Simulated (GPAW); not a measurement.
The system is ZrPbO3.

```
Pb Zr O
1.0
     4.20893    0.00000    0.00000
     0.00000    4.20893    0.00000
     0.00000    0.00000    4.20893
Pb Zr O
1 1 3
Direct
  0.50000 0.50000 0.50000
  0.00000 0.00000 0.00000
  0.00000 0.50000 0.00000
  0.00000 0.00000 0.50000
  0.50000 0.00000 0.00000
```

The cell is a database's computed one.

- Program: GPAW 26.7.0
- Task: relaxation of cell and atoms
- Functional: PBEsol
- Potentials or basis: PAW data sets generated in the run's folder for this functional
- Cutoff: 800 eV
- Basis: pw
- k mesh: 6 × 6 × 6
- Occupations: fermi-dirac, width 0.05 eV
- Spin: no spin polarisation

At the start: pressure -8.3 GPa; volume 14.91 Å³/atom.

Task: How do energy, volume and symmetry change on relaxing?

Result: Over 4 steps the energy falls by 21.4 meV/atom and the volume is 14.11 Å³/atom (-5.4 %); space group Pm-3m (No. 221, to 0.05 Å).

Step by step:
```csv
step,energy change (eV),largest force (eV/Å),pressure (GPa),volume (Å³)
1,0.0000,0.0000,-8.34,74.56
2,-0.0240,0.0000,-7.45,74.07
3,-0.1066,0.0000,0.59,70.30
4,-0.1072,0.0000,-0.03,70.56
```

Final structure:
```cif
data_structure
_symmetry_space_group_name_H-M 'P 1'
_symmetry_Int_Tables_number 1
_cell_length_a 4.1322
_cell_length_b 4.1322
_cell_length_c 4.1322
_cell_angle_alpha 90.000
_cell_angle_beta 90.000
_cell_angle_gamma 90.000
_cell_volume 70.56
loop_
_atom_site_label
_atom_site_type_symbol
_atom_site_fract_x
_atom_site_fract_y
_atom_site_fract_z
_atom_site_occupancy
Pb1 Pb 0.50000 0.50000 0.50000 1
Zr1 Zr 0.00000 0.00000 0.00000 1
O1 O 0.00000 0.50000 0.00000 1
O2 O 0.00000 0.00000 0.50000 1
O3 O 0.50000 0.00000 0.00000 1
```

Caveat: the real-space grid changes only in steps as the cell moves.

The PBEsol cell relaxation behind this (5 atoms in its input) took 3.7 min (wall time) on one thread of Arm Neoverse V1. The host was shared, so the time is rough.
